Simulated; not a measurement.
# Strain response of Ti3AlN

Level of theory: DFT PBEsol, scalar-relativistic, plane waves, PAW. (420 eV cutoff, 10×10×10 k-mesh, Gaussian smearing of 0.10 eV, no spin polarisation)

Reference structure (relaxed):

```xyz
5
Lattice="4.0863 0.0000 0.0000 0.0000 4.0863 0.0000 0.0000 0.0000 4.0863" Properties=species:S:1:pos:R:3 pbc="T T T"
Ti    2.0431    0.0000    2.0431
Ti    2.0431    2.0431    0.0000
Ti    0.0000    2.0431    2.0431
Al    0.0000    0.0000    0.0000
N     2.0431    2.0431    2.0431
```

Deformation: c alone is stretched, the rest of the cell is held and the atoms relax, all within the symmetry that the strain leaves. Energies are extrapolated to zero smearing. Stress is positive in compression, on the Cartesian axes of the cell above.

Strains computed: -4.5, -3.0, -1.5, +1.5, +3.0, +4.5 %.

(1) At which strain does the energy stand 2.2 meV/atom over the relaxed crystal with σxx = 2.24, σyy = 2.24, σzz = 3.63 GPa?

Answers

(1) -1.5 %.

Cost: 7 runs of about 1.6 core-minutes in all, on Arm Neoverse V1 (shared hosts).